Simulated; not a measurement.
YRh: course of a relaxation

Computed with DFT PBE, scalar-relativistic, plane waves, PAW. Run with 420 eV cutoff, 12×12×12 k-mesh, Gaussian smearing of 0.10 eV, no spin polarisation.

What was changed: relaxed at 1 GPa.

Input:

```yaml
crystal:
  lattice:
    - [3.4226854438, 0.0, 0.0]
    - [0.0, 3.4226854438, 0.0]
    - [0.0, 0.0, 3.4226854438]
  atoms:
    - { symbol: "Y", position: [0.5, 0.5, 0.5] }
    - { symbol: Rh, position: [0.0, 0.0, 0.0] }
basis:
  ecutwfc: 420
kpoints:
  mp_grid: { grid: [12, 12, 12] }
hamiltonian:
  xc: pbe
scf:
  occupations: { method: gaussian, width: 0.1 }
output:
  forces: true
  stress: true
  eigenvalues: true
relax:
  adjacent_minimum: "off"
  f_tol: 0.008
  max_steps: 50
  cell: { stress_tol: 0.08, p_target: 1.0 }
```

F is the free energy. Steps run on the plane waves of an earlier cell, but the last one, and at times one on the way, on a freshly chosen basis, so a repeated geometry can differ a little in energy. The relaxation lowers the enthalpy F + PV at the target pressure, so F itself can rise.

Steps:

```
step F − F(1) (eV) largest force component (eV/Å) V (Å³/atom) P (GPa)
   1         0.0000                           0.000       20.048     1.09
   2        -0.0005                           0.000       20.088     0.87
   3        -0.0002                           0.000       20.064     1.00
   4        -0.0002                           0.000       20.064     1.00
```

Relaxed structure:

```cif
data_structure
_symmetry_space_group_name_H-M 'P 1'
_symmetry_Int_Tables_number 1
_cell_length_a 3.4236
_cell_length_b 3.4236
_cell_length_c 3.4236
_cell_angle_alpha 90.000
_cell_angle_beta 90.000
_cell_angle_gamma 90.000
_cell_volume 40.13
loop_
_atom_site_label
_atom_site_type_symbol
_atom_site_fract_x
_atom_site_fract_y
_atom_site_fract_z
_atom_site_occupancy
Y1 Y 0.50000 0.50000 0.50000 1
Rh1 Rh 0.00000 0.00000 0.00000 1
```

Symmetry: Pm-3m, No. 221, cubic system. The conventional cell has a = 3.424 Å, b = 3.424 Å, c = 3.424 Å, α = 90.00°, β = 90.00°, γ = 90.00°. Y (site symmetry m-3m) has 8 Rh at 2.96 Å as nearest neighbours. Rh (site symmetry m-3m) has 8 Y at 2.96 Å as nearest neighbours.

The run converged. The run took about 14 core-seconds.